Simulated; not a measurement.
The system is SrNi2As2.

```
Sr As Ni
1.0
    -2.03663    2.03663    5.49560
     2.03663   -2.03663    5.49560
     2.03663    2.03663   -5.49560
Sr As Ni
1 2 2
Direct
  0.00000 0.00000 0.00000
  0.35473 0.35473 0.00000
  0.64527 0.64527 0.00000
  0.25000 0.75000 0.50000
  0.75000 0.25000 0.50000
```

The cell is a database's computed one.

| Quantity | Value |
| --- | --- |
| Program | unnamed code |
| Task | relaxation of cell and atoms |
| Functional | PBEsol |
| Potentials or basis | built-in PAW |
| Cutoff | 420 eV (not typed: the program's choice for these potentials) |
| k mesh | 9 × 9 × 9 |
| Occupations | fermi-dirac, width 0.05 eV |
| Spin | collinear spin, ferromagnetic start |
| Starting moments | [0.0, 0.0, 0.0, 1.0, 1.0] μB |

At the start: volume 18.24 Å³/atom.

Problem. How do energy, volume and symmetry change on relaxing?

Solution. It ends after 7 steps and the volume is 17.14 Å³/atom (-6.0 %); space group I4/mmm (No. 139, to 0.05 Å); moment 0.00 μB per cell.

Step by step:
```csv
step,energy change (eV),largest force (eV/Å),volume (Å³)
1,0.0000,0.0905,91.18
2,-0.0440,0.0098,86.99
3,-0.0521,0.0018,86.47
4,-0.0619,0.0595,85.27
5,-0.0635,0.0223,85.46
6,-0.0648,0.0087,85.72
7,-0.0638,0.0084,85.72
```

Final structure:
```xyz
5
Lattice="-2.0546 2.0546 5.0770 2.0546 -2.0546 5.0770 2.0546 2.0546 -5.0770" Properties=species:S:1:pos:R:3 pbc="T T T"
Sr    0.0000    0.0000    0.0000
As    0.0000    0.0000    3.6738
As    0.0000    0.0000    6.4802
Ni    2.0546    0.0000    2.5385
Ni    0.0000    2.0546    2.5385
```

Caveat: the plane-wave basis is chosen anew once the cell has moved, so the energies of steps on either side of that aren't comparable; the PAW data sets come from PBE, with cores solved anew for the run's functional, which leaves a small shift of forces and pressure; the starting moments weren't kept.

The PBEsol cell relaxation behind this (5 atoms in its input) needed 4.8 min of wall time on 2 threads of Arm Neoverse V1, with a peak memory of 0.79 GiB. The command was `dft run input.yaml --threads 2 --pin off --max-ram 5632MiB --backend cpu --events-out ev --progress --plain --runs-dir out`. The host was shared with other jobs. The program was a development build.
